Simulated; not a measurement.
# CaMg2N2: energy along a strain

CaMg2N2, P-3m1, a = 3.537 Å, c = 6.059 Å (as given, not relaxed at this level: 2.2 GPa, forces to 0.13 eV/Å). The structure is a Materials Project entry; whether it is the stable form wasn't checked. The program: PBE, PAW, 420 eV, Γ-centred 9×9×6 mesh on 5 atoms, Gaussian smearing 0.05 eV; no spin polarisation. Cell vectors (Å): 3.537 0.000 0.000; -1.768 3.063 0.000; 0.000 0.000 6.059. The cell is strained by x per cent times the pattern (0 1 0 0 0 0) in the order xx yy zz yz xz xy (engineering shears), with fractional coordinates held. y is the free energy over the start, V0 = 13.125 Å³/atom. Points with a strain past 8.5 % were computed too (2) and aren't used here.

| x (%) | y (meV/atom) |
| --- | --- |
| -7.50 | ? |
| -5.00 | 36.19 |
| 0.00 | 0.00 |
| 2.50 | 1.50 |
| 5.00 | 13.51 |
| 7.50 | 34.39 |

Question: Fit y = c1 x + c2 x² + c3 x³ to the other rows, get the stiffness along the pattern, and predict the missing energy.

Answer: Least squares on the rows shown. y = −1.7781 x + 0.99448 x² − 0.019485 x³. The clamped-ion stiffness p·C·p = 2 × 9.945 eV × 160.2 / 13.125 Å³ = 243 GPa, which is C22 in these axes (second derivative at the start, which stands under stress). At x = -7.50 the fit asked for gives 77.50 meV/atom. The run gave 78.50 meV/atom, so the fit is 1.00 meV/atom too low, 1.3 % of the span of the series, against an rms of 0.02 meV/atom on the fitted rows. The row lies outside the fitted range. With a term in x⁴ added, a fit to the same known rows (none to spare) predicts 78.26 meV/atom, so most of the miss is curvature that the known rows already hold.

Cost: 8 of the runs behind this (PBE single point; inputs of 5 atoms) took 2.6 to 7.5 s of wall time each (median 5.3 s), on one thread (processor not recorded). The program was a development build.
